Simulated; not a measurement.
BaAlGeH, DFT, PBEsol, all-electron PAW with datasets made for the crystal, scalar-relativistic, run on 1 thread of Intel(R) Xeon(R) Platinum 8488C (Sapphire Rapids) on a shared host.

The cell comes from COD entry 4302558, which wasn't checked; take it as a given geometry. The listed cell was then made from it by scaling, straining or moving an atom.

Command: `dft run input.yaml --threads 1 --pin off --max-ram 4096MiB --backend cpu --events-out ev --progress --plain --runs-dir out`

```yaml
crystal:
  lattice:
    - [4.2861179721, 0.0, 0.0]
    - [-2.1430589861, 3.7118870475, 0.0]
    - [0.0, 0.0, 5.145564061]
  atoms:
    - { symbol: Ba, position: [0.0, 0.0, 0.0] }
    - { symbol: Al, position: [0.6666666667, 0.3333333333, 0.5395] }
    - { symbol: Ge, position: [0.3333333333, 0.6666666667, 0.4551] }
    - { symbol: H, position: [0.6666666667, 0.3333333333, 0.8703] }
kpoints:
  mp_grid: { grid: [8, 8, 6] }
scf:
  occupations: { method: fermi_dirac, width: 0.02 }
hamiltonian:
  xc: pbesol
  pseudopotentials: { kind: all_electron, datasets: crystal }
output:
  forces: true
  stress: true
  eigenvalues: true
  efg: { contact_densities: true }
```

Q: How large is the problem that the program sets up?

A: 50 irreducible k-points, 793 plane waves at Γ, 18 bands.

Q: About how long does it take, and how much memory does it use?

A: 22 s of wall time for 9 SCF iterations, with a peak of 0.99 GiB. Times on shared machines scatter by tens of per cent.

Q: And the same cell and mesh by frozen-core PAW, asked for forces, stress, eigenvalues, efg, on the same hardware?

A: 7.9 s, peak memory 0.54 GiB.
